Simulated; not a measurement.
**CuCl (P6_3mc): the band gap by level of theory**

All numbers come from a plane-wave code. Calculated for a static, non-magnetic cell.

Structure: CuCl (started from an entry of an open crystallographic database), at its r2SCAN minimum. It is hexagonal, P6_3mc (No. 186); conventional cell a = 3.764 Å, c = 6.267 Å, 19.22 Å³ an atom. Around Cu lie 4 Cl at 2.30–2.33 Å; around Cl lie 4 Cu at 2.30–2.33 Å.

Relaxed lattice by functional, symmetry kept:

| functional | k mesh | a (Å) | c (Å) | volume (Å³/atom) |
| --- | --- | --- | --- | --- |
| PBE | 12×12×4 | 3.821 | 6.312 | 19.95 |
| r2SCAN | 12×12×4 | 3.764 | 6.267 | 19.22 |
| PBEsol | 12×12×4 | 3.717 | 6.182 | 18.49 |
| LDA | 12×12×4 | 3.657 | 6.092 | 17.64 |
| HSE06 | 6×6×4 | 3.846 | 6.323 | 20.24 |

Gaps on the r2SCAN cell, each the least over its mesh and the special points:

| level | k mesh | gap (eV) | kind | edges | least direct gap (eV) | rough cost |
| --- | --- | --- | --- | --- | --- | --- |
| LDA | 12×12×4 | 0.49 | direct | Γ | 0.49 | 29 core-seconds |
| PBE | 12×12×4 | 0.63 | direct | Γ | 0.63 | 50 core-seconds |
| r2SCAN | 12×12×4 | 1.01 | direct | Γ | 1.01 | 60 core-seconds |
| HSE06 | 6×6×4 | 2.45 | direct | Γ | 2.45 | 8 core-minutes |
| PBE0 | 6×6×4 | 3.17 | direct | Γ | 3.17 | 8 core-minutes |
| r2SCAN0 | 6×6×4 | 3.43 | direct | Γ | 3.43 | 11 core-minutes |
| Hartree-Fock | 6×6×4 | 11.14 | direct | Γ | 11.14 | 9 core-minutes |

PBE: smearing of 0.02 eV; the others have fixed occupations.
Wave cutoffs: 420 eV, 500 eV (r2SCAN, r2SCAN0).
Costs come from shared machines and give only the order; PBE's includes the band path.

The HSE06 gap is direct at Γ: 2.45 eV. With r2SCAN, at Γ the top three valence levels group as 2+1 from the top, spread over 46 meV.

r2SCAN covers 21 % of the step from PBE to HSE06, while HSE06 needs about 9 times r2SCAN's cost (on a coarser mesh). All these functionals give a gap of the same kind, direct.

PBE (ground state on 6×6×4): The clamped-ion dielectric constant comes out as 5.0 along x and y, 5.3 along z. Born charges, averaged over directions: Cu +1.07, Cl -1.07 e. The program warns that the response isn't settled on this k mesh.

On the PBEsol cell (a = 3.717 Å, c = 6.182 Å), with PBEsol: The zone-centre optical frequencies run from 36 to 274 cm⁻¹, none imaginary (the rest of the zone wasn't tested). The long-range field leaves the highest mode where it is. By the program's warning the force constants, and with them frequencies and ε⁰, aren't converged on this mesh. ε∞: 5.36 along x and y, 5.64 along z. With the ions relaxed, ε⁰ is 7.5 along x and y, 7.6 along z. Born charges, averaged over directions: Cu +1.02, Cl -1.02 e.

The meshes of the hybrids are coarse, so their gaps aren't converged to the digits shown.

The splittings at Γ are without spin-orbit coupling, which regroups them where it is of like size or larger.
